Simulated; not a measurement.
# Al (P6_3/mmc): notebook

Aim: see how the results for Al move with the level of theory and the settings. Levels: PBEsol, PBE. Tasks: relaxation of cell and atoms, relaxation of the atoms.

All numbers are computed with an electronic-structure code; they aren't measurements. Logs are shortened: lines on timing, memory, paths and dates and some standing lists are left out, and cuts for length are marked.

## 1. The crystal as given

The structure is hexagonal, space group P6_3/mmc (No. 194). Conventional cell: a = 2.812 Å, b = 2.812 Å, c = 4.867 Å, α = 90.00°, β = 90.00°, γ = 120.00°. Al (site symmetry -6m2) is surrounded by 12 Al at 2.81 to 2.93 Å.

This isn't the form of Al at room conditions, which is fcc.

## 2. Relaxation of cell and atoms, PBEsol, target pressure 20 GPa, at which the enthalpy is minimised

input.yaml reads:

```yaml
crystal:
  lattice:
    - [2.8124553515, 0.0, 0.0]
    - [-1.4062276757, 2.4356577814, 0.0]
    - [0.0, 0.0, 4.86685]
  atoms:
    - { symbol: Al, position: [0.3333333333, 0.6666666667, 0.25] }
    - { symbol: Al, position: [0.6666666667, 0.3333333333, 0.75] }
hamiltonian:
  xc: pbesol
  pseudopotentials: { kind: paw }
kpoints:
  mp_grid: { grid: [11, 11, 6] }
scf:
  occupations: { method: fermi_dirac, width: 0.05 }
output:
  forces: true
  stress: true
  eigenvalues: true
relax:
  f_tol: 0.01
  max_steps: 40
  cell: { stress_tol: 0.05, p_target: 20.0 }
```

Potentials or basis: built-in PAW.

Command:

```sh
$ dft run input.yaml --threads 2 --pin off --max-ram 5632MiB --backend cpu --events-out ev --progress --plain --runs-dir out
```

The program printed:

```text
Warning: RAYON_NUM_THREADS=2 ignored (pool sized by the plan → 2); use --threads N
Engine: dft, x86_64-unknown-linux-gnu
Pseudopotentials: kind: paw
Pseudopotential: Al, paw, valence charge 3, recommended cutoff 420 eV (normal), Al.paw
Functional definition: PBEsol
  exchange = pbesol_x
  correlation = pbesol_c
Crystal: 2 atoms, lattice volume = 33.339 Å³
Basis set: ecut = 420 eV, 665 PW (Γ), exchange–correlation on 40×40×72 points (8 copies of the dense FFT grid, shifted against one another)
Bands: 7, of which v1, the nominal top of the filled ones, is band 3 counted from 1 (2 counted from 0)
Symmetry: 24 space group operations
Space group: P63/mmc (ITA 194), of the structure as read, at distance tolerance 3.2e-5 Å
k-points: 64 of 726
Non-local potential: Al, projectors of the file, l = 0: 2, l = 1: 2, l = 2: 1
PAW form: soft (Blöchl's): semilocal exchange-correlation on the pseudo side does not see the compensation charge
PAW frozen core: Al, regenerated for the run's functional, and the local potential with it (the file was generated under x = pbe(κ = 0.804, μ = 0.2195149727645171), c = pbe(β = 0.06672455060314922))
PAW one-centre angular grid: Al, 110 points (default); XC on 64 Gauss nodes
Initial density: superposition of atomic densities (neutral atoms: chi_scale 0, normalization atom), corrected by the library's trained network
Initial wavefunctions: pseudopotential atomic-orbital guess
Functional: x = pbesol(κ = 0.804, μ = 0.12345679012345678), c = pbesol(β = 0.046)
SCF iter   1: F=—  HF=-1049.035630 eV  |F-HF|=—  |Δ(HF+E_count)|=         —  Δρ=1.71e-3  dr2=1.06e-3  ethr=1.77e-3  ⟨swp⟩=5.5  Hψ=3795  notcnv=0
preconditioner: auto → none  [insulator: Δε(μ)=0.209 eV  Ē_g=8.966 eV  σ=0.050 eV  W_gap=0.74  n_scr=2 (ndim 8)  ℏωp=15.8 eV  f_vac=0.000  D(μ)=0.49/eV (n_scr^D=2)  ε∞_Penn≈4.1]
SCF iter   2: F=—  HF=-1049.035440 eV  |F-HF|=—  |Δ(HF+E_count)|=   1.90e-4  Δρ=7.01e-4  dr2=1.58e-4  ethr=1.76e-5  ⟨swp⟩=1.3  Hψ=986  notcnv=0
SCF iter   3: F=—  HF=-1049.035406 eV  |F-HF|=—  |Δ(HF+E_count)|=   3.40e-5  Δρ=5.88e-5  dr2=4.59e-7  ethr=2.64e-6  ⟨swp⟩=1.5  Hψ=515  notcnv=0
SCF iter   4: F=—  HF=-1049.035425 eV  |F-HF|=—  |Δ(HF+E_count)|=   1.89e-5  Δρ=6.58e-6  dr2=8.27e-9  ethr=7.64e-9  ⟨swp⟩=1.9  Hψ=561  notcnv=0
iter 5 did not close the SCF: its close was put off for the readings that it lacked (scf_convergence_deferred on its scf_iter line)
SCF iter   5: F=-1049.035425 eV  HF=-1049.035425 eV  |F-HF|=1.86e-11  |Δ(HF+E_count)|=   2.10e-9  Δρ=4.17e-7  dr2=5.48e-11  ethr=1.38e-10  ⟨swp⟩=1.5  Hψ=533  notcnv=0
SCF iter   6: F=-1049.035425 eV  HF=-1049.035425 eV  |F-HF|=0.00e0  |Δ(HF+E_count)|=  1.00e-11  Δρ=3.75e-8  dr2=3.67e-13  ethr=1.00e-12  ⟨swp⟩=1.5  Hψ=1576  notcnv=0
SCF 1 converged in 6 iterations: F = -1049.035425 eV  dr2 = 3.67e-13
relax step   1: F+E_penalty+E_count = -1049.03542500 eV  Δ(F+E_penalty+E_count) = +0.000e0 eV  max|allowed force component| = 2.024e-17 eV/Å  Δτ_max = 0.0000 Å  P = -1.335 GPa  Ω = 33.339 Å³  (6 SCF iters, dr2 threshold 1.00e-7 eV, accepted)
Crystal: 2 atoms, lattice volume = 29.526 Å³
Basis set: ecut = 420 eV, 573 PW (Γ), exchange–correlation on 40×40×72 points (8 copies of the dense FFT grid, shifted against one another)
Initial density: handed on by an earlier stage of this run
Initial wavefunctions: those handed on with the density
iter 1 solved again at ethr=5.58e-5 eV; its pass at ethr=3.10e-3 eV (dr2=3.35e-3 eV) is discarded
SCF iter   1: F=—  HF=-1048.959598 eV  |F-HF|=—  |Δ(HF+E_count)|=         —  Δρ=3.38e-3  dr2=3.39e-3  ethr=5.58e-5  ⟨swp⟩=1.0  Hψ=4518  notcnv=0
preconditioner: auto → none  [metal: Δε(μ)=0.106 eV  Ē_g=9.684 eV  σ=0.050 eV  W_gap=0.45  n_scr=2 (ndim 8)  ℏωp=16.7 eV  f_vac=0.000  D(μ)=0.54/eV (n_scr^D=2)]
SCF iter   2: F=—  HF=-1048.956185 eV  |F-HF|=—  |Δ(HF+E_count)|=   3.41e-3  Δρ=1.59e-3  dr2=7.43e-4  ethr=5.58e-5  ⟨swp⟩=1.0  Hψ=450  notcnv=0
SCF iter   3: F=—  HF=-1048.955153 eV  |F-HF|=—  |Δ(HF+E_count)|=   1.03e-3  Δρ=2.96e-5  dr2=1.61e-7  ethr=1.24e-5  ⟨swp⟩=1.1  Hψ=459  notcnv=0
SCF iter   4: F=—  HF=-1048.955135 eV  |F-HF|=—  |Δ(HF+E_count)|=   1.79e-5  Δρ=2.42e-6  dr2=7.77e-10  ethr=2.68e-9  ⟨swp⟩=5.4  Hψ=2497  notcnv=0
SCF iter   5: F=-1048.955135 eV  HF=-1048.955135 eV  |F-HF|=2.27e-12  |Δ(HF+E_count)|=   1.57e-9  Δρ=3.25e-7  dr2=2.34e-11  ethr=1.29e-11  ⟨swp⟩=1.0  Hψ=1236  notcnv=0
SCF 2 converged in 5 iterations: F = -1048.955135 eV  dr2 = 2.34e-11
relax step   2: F+E_penalty+E_count = -1048.95513490 eV  Δ(F+E_penalty+E_count) = +8.029e-2 eV  max|allowed force component| = 2.052e-17 eV/Å  Δτ_max = 0.0000 Å  P = +10.282 GPa  Ω = 29.526 Å³  energy of the carried Pulay correction = +1.469e-3 eV  (5 SCF iters, dr2 threshold 2.00e-7 eV, accepted)
Crystal: 2 atoms, lattice volume = 27.140 Å³
[... 32 lines left out ...]
SCF iter   2: F=—  HF=-1048.781411 eV  |F-HF|=—  |Δ(HF+E_count)|=   4.09e-5  Δρ=3.47e-5  dr2=2.96e-8  ethr=1.97e-9  ⟨swp⟩=2.0  Hψ=649  notcnv=0
SCF iter   3: F=—  HF=-1048.781411 eV  |F-HF|=—  |Δ(HF+E_count)|=   6.96e-8  Δρ=9.51e-7  dr2=6.90e-11  ethr=4.93e-10  ⟨swp⟩=2.0  Hψ=642  notcnv=0
SCF iter   4: F=-1048.781411 eV  HF=-1048.781411 eV  |F-HF|=4.09e-12  |Δ(HF+E_count)|=  4.05e-11  Δρ=2.37e-7  dr2=4.07e-12  ethr=1.00e-12  ⟨swp⟩=5.0  Hψ=1644  notcnv=0
SCF 6 converged in 4 iterations: F = -1048.781411 eV  dr2 = 4.07e-12
relax step   6: F+E_penalty+E_count = -1048.78141078 eV  Δ(F+E_penalty+E_count) = +7.156e-4 eV  max|allowed force component| = 5.782e-18 eV/Å  Δτ_max = 0.0000 Å  P = +19.926 GPa  Ω = 27.472 Å³  stress off target by 7.51e-2 GPa  SCF on the basis re-selected at this cell (its energy is not comparable with the rows above)  (4 SCF iters)
basis re-selected at this cell: Δ(F+E_penalty+E_count) = +7.156e-4 eV, ΔP = -0.072 GPa vs the last step (what re-selecting the basis moved, of the pressure what is left beyond the Pulay correction that the steps carried, after the strain that the cell walked since its last selection, with what the two solves' SCF thresholds leave and, on support functions, any second-order correction that the steps lacked; it is no measure of the basis error at this ecutwfc). The dense FFT grid was sized anew with the basis: this SCF ran on 18×18×30 points, the steps before it on 20×20×36, so part of this shift can come from that change (see relax.cell in the input reference). This SCF's stress stands 7.51e-2 GPa from its target on what of the cell is left free (relax.cell.stress_tol is 5.00e-2 GPa) and its largest allowed force component is 5.78e-18 eV/Å (relax.f_tol is 1.00e-2 eV/Å): not within both, so this SCF does not close the relaxation
Crystal: 2 atoms, lattice volume = 27.459 Å³
iter 1 solved again at ethr=1.27e-9 eV; its pass at ethr=3.10e-3 eV (dr2=7.59e-8 eV) is discarded
SCF iter   1: F=—  HF=-1048.779776 eV  |F-HF|=—  |Δ(HF+E_count)|=         —  Δρ=1.79e-5  dr2=8.48e-8  ethr=1.27e-9  ⟨swp⟩=2.3  Hψ=4192  notcnv=0
preconditioner: auto → none  [metal: Δε(μ)=0.083 eV  Ē_g=10.106 eV  σ=0.050 eV  W_gap=0.39  n_scr=2 (ndim 8)  ℏωp=17.4 eV  f_vac=0.000  D(μ)=0.75/eV (n_scr^D=2)]
SCF iter   2: F=—  HF=-1048.779817 eV  |F-HF|=—  |Δ(HF+E_count)|=   4.03e-5  Δρ=8.26e-6  dr2=1.76e-8  ethr=1.27e-9  ⟨swp⟩=2.0  Hψ=641  notcnv=0
SCF iter   3: F=-1048.779817 eV  HF=-1048.779817 eV  |F-HF|=2.05e-12  |Δ(HF+E_count)|=   2.32e-8  Δρ=7.90e-7  dr2=1.01e-10  ethr=2.35e-10  ⟨swp⟩=3.3  Hψ=1063  notcnv=0
SCF 7 converged in 3 iterations: F = -1048.779817 eV  dr2 = 1.01e-10
relax step   7: F+E_penalty+E_count = -1048.77981673 eV  Δ(F+E_penalty+E_count) = +1.594e-3 eV  max|allowed force component| = 1.764e-17 eV/Å  Δτ_max = 0.0000 Å  P = +20.000 GPa  Ω = 27.459 Å³  energy of the carried Pulay correction = +5.348e-6 eV  (3 SCF iters, dr2 threshold 1.41e-8 eV, accepted)
iter 1 solved again at ethr=1.19e-9 eV; its pass at ethr=3.10e-3 eV (dr2=7.12e-8 eV) is discarded
SCF iter   1: F=—  HF=-1048.779770 eV  |F-HF|=—  |Δ(HF+E_count)|=         —  Δρ=2.53e-6  dr2=7.70e-10  ethr=1.19e-9  ⟨swp⟩=3.2  Hψ=5301  notcnv=0
SCF iter   2: F=—  HF=-1048.779811 eV  |F-HF|=—  |Δ(HF+E_count)|=   4.04e-5  Δρ=7.31e-7  dr2=3.67e-11  ethr=1.28e-11  ⟨swp⟩=2.7  Hψ=780  notcnv=0
SCF iter   3: F=-1048.779811 eV  HF=-1048.779811 eV  |F-HF|=1.52e-11  |Δ(HF+E_count)|=  2.48e-11  Δρ=4.40e-7  dr2=1.24e-11  ethr=1.00e-12  ⟨swp⟩=4.9  Hψ=1823  notcnv=0
SCF 8 converged in 3 iterations: F = -1048.779811 eV  dr2 = 1.24e-11
relax step   8: F+E_penalty+E_count = -1048.77981056 eV  Δ(F+E_penalty+E_count) = +6.169e-6 eV  max|allowed force component| = 1.764e-17 eV/Å  Δτ_max = 0.0000 Å  P = +19.999 GPa  Ω = 27.459 Å³  stress off target by 1.42e-3 GPa  SCF on the basis re-selected at this cell (its energy is not comparable with the rows above)  (3 SCF iters)
basis re-selected at this cell: Δ(F+E_penalty+E_count) = +6.169e-6 eV, ΔP = -0.000 GPa vs the last step (what re-selecting the basis moved, of the pressure what is left beyond the Pulay correction that the steps carried, after the strain that the cell walked since its last selection, with what the two solves' SCF thresholds leave and, on support functions, any second-order correction that the steps lacked; it is no measure of the basis error at this ecutwfc). This SCF's stress stands 1.42e-3 GPa from its target on what of the cell is left free (relax.cell.stress_tol is 5.00e-2 GPa) and its largest allowed force component is 1.76e-17 eV/Å (relax.f_tol is 1.00e-2 eV/Å): within both
SCF converged after 3 iterations
Free energy (F): -1048.779811 eV
Harris-Foulkes:  -1048.779811 eV  (|F-HF|=1.52e-11)
Internal energy: -1048.773948 eV  (E = F + TS)
E sigma→0 (E₀):  -1048.776879 eV
Entropy (-TS):   -0.005863 eV (-2.931 meV/atom)
Fermi energy:    9.970773 eV
--- Per-component energies (eV) ---
  E_band       = 29.886839
  E_kinetic    = 51.720865
  E_local      = 25.118288  (includes V_loc(G=0)·N_el)
  E_nonlocal   = 21.921533
  E_hartree    = 0.313217
  E_xc         = -81.404048
  E_vxc        = -61.603020  (∫ρ·V_xc dr)
  E_paw        = -910.168638  (= ΣΔE_a)
  E_vpaw       = -7.897258  (= ΣTr[D̂ρ^β])
  E_aug_tail   = -0.000005  (compensation charges beyond the density's cutoff)
  E_ewald      = -156.313438
  E_core_change = 0.038278  (= ΣΔE_core)
  E_smearing   = -0.005863  (= −TS)
  E_closure    = 0.000000  (closes the sum)
  Σ components = -1048.779811   (vs F -1048.779811, Δ=0.00e0)
--- Forces (eV/Å), atoms counted from 1 ---
  atom   1  Al     0.00000000    -0.00000000    -0.00000000
  atom   2  Al    -0.00000000     0.00000000     0.00000000
  max |Σ_I F_I| component: 5.78e-19 eV/Å
--- Stress (GPa, compression-positive) ---
       19.998584       0.000000       0.000000
        0.000000      19.998584      -0.000000
        0.000000       0.000000      20.000710
  P = ⅓ Tr σ = 19.9993 GPa (199.993 kbar)
--- Band table (eV; the first three rows and the last of 64) ---
  k-point 0: bands = ["-2.5209", "4.5428", "5.1830", "21.9792", "21.9792", "22.1819", "22.1819"]
  k-point 1: bands = ["-2.3102", "2.6299", "7.4558", "20.6253", "22.1297", "22.1297", "22.3035"]
  k-point 2: bands = ["-1.6805", "0.8042", "10.3591", "17.0779", "22.5300", "22.5300", "22.6242"]
  k-point 63: bands = ["6.7674", "6.7674", "7.7898", "7.7898", "10.1255", "10.1255", "21.1761"]
--- Relaxed structure (6 steps of the walk, 6 accepted, 2 SCFs on fresh bases) ---
  F+E_penalty+E_count = -1048.77981056 eV   max|allowed force component| = 1.764e-17 eV/Å   (the final SCF, on the basis selected at the relaxed cell)
  cell:  # Å, volume = 27.4590 Å³
    - [2.680823690999331, -2.7516397952648757e-11, -7.494708132171934e-29]
    - [-1.3404118454758354, 2.3216614194863427, 6.3231116302026214e-18]
    - [-1.0096028689157125e-32, 1.263463039521386e-17, 4.411817920752543]
  atoms:
    - { symbol: Al, position: [0.3333333333333333, 0.6666666666666666, 0.25] }
    - { symbol: Al, position: [0.6666666666666665, 0.33333333333333337, 0.7500000000000002] }
```

It took 4.9 s on 2 threads of Intel Xeon at 2.70GHz, shared host; peak memory 0.33 GiB.

What came out:

* Free energy: -1048.7798 eV
* Relaxed volume: 13.73 Å³/atom
* Relaxed cell: a = 2.681 Å, b = 2.681 Å, c = 4.412 Å, α = 90.00°, β = 90.00°, γ = 120.00°
* Space group after relaxing (to 0.05 Å): P6_3/mmc (No. 194)
* Energy change on relaxing (the enthalpy is what falls): +127.8 meV/atom
* Ionic steps: 8
* Pressure after relaxing: 20.0 GPa
* Band gap on the k mesh: none (metal or under the smearing width)

The path:
```csv
step,energy change (eV),largest force (eV/Å),volume (Å³)
1,0.0000,0.0000,33.34
2,0.0803,0.0000,29.53
3,0.2966,0.0000,27.14
4,0.2506,0.0000,27.49
5,0.2533,0.0000,27.47
6,0.2540,0.0000,27.47
7,0.2556,0.0000,27.46
8,0.2556,0.0000,27.46
```

Final structure:
```
Al
1.0
     2.68082    0.00000    0.00000
    -1.34041    2.32166    0.00000
     0.00000    0.00000    4.41182
Al
2
Cartesian
  0.0000 1.5478 1.1030
  1.3404 0.7739 3.3089
```

Levels at points of the mesh, in eV from the Fermi level:
| k point | band 1 | band 2 | band 3 | band 4 | band 5 | band 6 | band 7 |
| --- | --- | --- | --- | --- | --- | --- | --- |
| (0.00, 0.00, 0.00) | -12.49 | -5.43 | -4.79 | 12.01 | 12.01 | 12.21 | 12.21 |
| (0.00, 0.00, -0.50) | -10.61 | -10.61 | 3.62 | 3.62 | 12.88 | 12.88 | 12.88 |

Caveat: the volume moved by over 15 %; the plane-wave basis is chosen anew once the cell has moved, so the energies of steps on either side of that aren't comparable; the PAW data sets come from PBE, with cores solved anew for the run's functional, which leaves a small shift of forces and pressure.

## 3. Relaxation of cell and atoms, PBEsol, target pressure 30 GPa, at which the enthalpy is minimised

Edit input.yaml of step 2 so:

```diff
@@ -22,2 +22,2 @@
   max_steps: 40
-  cell: { stress_tol: 0.05, p_target: 20.0 }
+  cell: { stress_tol: 0.05, p_target: 30.0 }
```

Potentials or basis: built-in PAW.

Command:

```sh
$ dft run input.yaml --threads 2 --pin off --max-ram 5632MiB --backend cpu --events-out ev --progress --plain --runs-dir out
```

It took 5.4 s on 2 threads of Intel Xeon at 2.70GHz, shared host; peak memory 0.33 GiB.

The run converged. Its results:

```
Free energy                                            : -1048.5395 eV
Relaxed volume                                         : 12.95 Å³/atom
Relaxed cell                                           : a = 2.634 Å, b = 2.634 Å, c = 4.312 Å, α = 90.00°, β = 90.00°, γ = 120.00°
Space group after relaxing (to 0.05 Å)                 : P6_3/mmc (No. 194)
Energy change on relaxing (the enthalpy is what falls) : +248.0 meV/atom
Ionic steps                                            : 8
Pressure after relaxing                                : 30.0 GPa
Band gap on the k mesh                                 : none (metal or under the smearing width)
```

The path:
```tsv
step	energy change (eV)	largest force (eV/Å)	volume (Å³)
1	0.0000	0.0000	33.34
2	0.1004	0.0000	29.27
3	0.4314	0.0000	26.29
4	0.5149	0.0000	25.80
5	0.4926	0.0000	25.92
6	0.4933	0.0000	25.92
7	0.4959	0.0000	25.91
8	0.4959	0.0000	25.91
```

Final structure:
```
CELL_PARAMETERS angstrom
2.63394 0.00000 0.00000
-1.31697 2.28106 0.00000
0.00000 0.00000 4.31164
ATOMIC_POSITIONS crystal
Al 0.33333 0.66667 0.25000
Al 0.66667 0.33333 0.75000
```

Levels at points of the mesh, in eV from the Fermi level:
| k point | band 1 | band 2 | band 3 | band 4 | band 5 | band 6 | band 7 |
| --- | --- | --- | --- | --- | --- | --- | --- |
| (0.00, 0.00, 0.00) | -12.94 | -5.65 | -4.82 | 12.26 | 12.26 | 12.63 | 12.63 |
| (0.00, 0.00, -0.50) | -10.98 | -10.98 | 3.84 | 3.84 | 13.15 | 13.15 | 13.15 |

Caveat: the volume moved by over 15 %; the plane-wave basis is chosen anew once the cell has moved, so the energies of steps on either side of that aren't comparable; the PAW data sets come from PBE, with cores solved anew for the run's functional, which leaves a small shift of forces and pressure.

(Part 1 of 2 ends here.)
